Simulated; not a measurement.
## Ba2LaTaO6: a self-trapped hole?

Level of theory: PBE+U (O 7 eV), collinear spin, scalar-relativistic; plane waves to 420 eV (PAW set soft_2), k-mesh 2×2×2.

The relaxed host crystal (Kohn–Sham gap 4.82 eV):

```cif
data_structure
_symmetry_space_group_name_H-M 'P 1'
_symmetry_Int_Tables_number 1
_cell_length_a 6.1109
_cell_length_b 6.1109
_cell_length_c 6.1908
_cell_angle_alpha 119.579
_cell_angle_beta 119.579
_cell_angle_gamma 60.308
_cell_volume 164.89
loop_
_atom_site_label
_atom_site_type_symbol
_atom_site_fract_x
_atom_site_fract_y
_atom_site_fract_z
_atom_site_occupancy
Ba1 Ba 0.24713 0.24713 0.73591 1
Ba2 Ba 0.75287 0.75287 0.26409 1
La1 La 0.00000 0.00000 0.00000 1
O1 O 0.22369 0.68416 0.67724 1
O2 O 0.31584 0.77631 0.32276 1
O3 O 0.77631 0.31584 0.32276 1
O4 O 0.68416 0.22369 0.67724 1
O5 O 0.27625 0.27625 0.19467 1
O6 O 0.72375 0.72375 0.80533 1
Ta1 Ta 0.50000 0.50000 0.50000 1
```

One electron is taken from a supercell of 20 atoms over a uniform background. One run starts the hole on one O atom with its shell distorted, the others start it spread over all O atoms.

Problem. Does it trap?

Solution. 

```csv
start,"energy over the spread, relaxed state (eV)",moment on the O atom (μB),largest moment elsewhere (μB),mean distance to its nearest Ta (Å; 2.012 in the host)
"on one atom, shell distorted",-1.34,0.83,0.03,2.199
"spread, atoms relaxed",0.00,0.05,0.16,2.005
"spread, atoms held",0.01,0.06,0.16,2.012
```

The hole stays on the atom (moment 0.83 μB), and this state lies 1.34 eV below the spread one. So it traps itself at this level of theory. The shell widens by 0.19 Å, as it does where an atom and its neighbours attract each other less.

Relaxed cell with the trapped carrier:

```
trapped
1.0
     0.0000   -6.1393    0.0000
    -3.5490    0.0000    5.0726
    -7.0189    0.0000   -5.1033
Ba La O Ta
4 2 12 2
Direct
  0.5116 0.9995 0.2662
  0.0151 0.4922 0.7464
  0.4945 0.0083 0.7375
  0.9868 0.5033 0.2631
  0.4985 0.5046 0.5036
  0.9924 0.0063 0.9986
  0.2750 0.7221 0.0626
  0.7725 0.2295 0.5442
  0.2794 0.2667 0.9647
  0.7665 0.7777 0.4695
  0.7349 0.2712 0.9358
  0.2278 0.7777 0.4473
  0.7411 0.7112 0.0313
  0.2328 0.2261 0.5296
  0.5187 0.4288 0.2218
  0.0217 0.9280 0.7238
  0.4548 0.5887 0.7865
  0.9741 0.0737 0.2737
  0.5209 0.4795 0.9962
  0.0005 0.0012 0.5000
```

Caveats: the spread carrier fills a band of a small cell, which overstates trapping; the result hangs on the U chosen (O p shell); only this site and start were tried.

Timing: 7 of the runs behind this took 8.4 s to 4.7 min of wall time each (median 36 s), on 8 threads of Arm Neoverse N1. Of these: PBE+U single point (2 runs, 20 atoms), 8.4 to 25 s each; PBE+U cell relaxation (10 atoms), 36 s; PBE+U relaxation (2 runs, 20 atoms), 75 s to 3.7 min each; PBE phonon run, 4.7 min. Launch command: `dft run input.yaml --threads 8 --pin off --max-ram 14336MiB --backend cpu --events-out ev --progress --plain --runs-dir out`. Each time covers all that its run computed. The machines were shared with other jobs. The program was a development build.
